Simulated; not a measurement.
P2W:

```
CELL_PARAMETERS angstrom
4.25000 -1.58400 0.00000
4.25000 1.58400 0.00000
-3.66134 0.00000 6.50659
ATOMIC_POSITIONS crystal
W 0.15820 0.15820 0.70650
W 0.84180 0.84180 0.29350
P 0.40120 0.40120 0.60320
P 0.59880 0.59880 0.39680
P 0.86200 0.86200 0.97590
P 0.13800 0.13800 0.02410
```

- Program: an electronic-structure code
- Task: relaxation of cell and atoms
- Functional: LDA
- Potentials or basis: built-in PAW
- Cutoff: 420 eV (not typed: the program's choice for these potentials)
- k mesh: 9 × 9 × 4
- Occupations: fermi-dirac, width 0.05 eV
- Spin: no spin polarisation

At the start: volume 14.60 Å³/atom.

Q: How do energy, volume and symmetry change on relaxing?

A: It ends after 7 steps and the volume is 14.22 Å³/atom (-2.6 %); space group C2/m (No. 12, to 0.05 Å).

Step by step:
| step | energy change (eV) | largest force (eV/Å) | volume (Å³) |
| --- | --- | --- | --- |
| 1 | 0.0000 | 0.1788 | 87.60 |
| 2 | -0.0297 | 0.2977 | 84.23 |
| 3 | -0.0452 | 0.0769 | 85.35 |
| 4 | -0.0460 | 0.0347 | 85.32 |
| 5 | -0.0461 | 0.0123 | 85.29 |
| 6 | -0.0462 | 0.0015 | 85.29 |
| 7 | -0.0454 | 0.0015 | 85.29 |

Final structure:
```
W P
1.0
     4.20977   -1.56704    0.00555
     4.20977    1.56704    0.00555
    -3.61818    0.00000    6.45980
W P
2 4
Direct
  0.15745 0.15745 0.70598
  0.84255 0.84255 0.29402
  0.39863 0.39863 0.60023
  0.60137 0.60137 0.39977
  0.86137 0.86137 0.97496
  0.13863 0.13863 0.02504
```

Caveat: the plane-wave basis is chosen anew once the cell has moved, so the energies of steps on either side of that aren't comparable; the PAW data sets come from PBE, with cores solved anew for the run's functional, which leaves a small shift of forces and pressure.

Run time: a run of the LDA cell relaxation behind this (6 atoms in its input) took 37 s of wall time on 2 threads of Arm Neoverse V2, with a peak memory of 0.49 GiB. Command: `dft run input.yaml --threads 2 --pin off --max-ram 5632MiB --backend cpu --events-out ev --progress --plain --runs-dir out`. The host was shared, so the time is rough. The program was a development build.
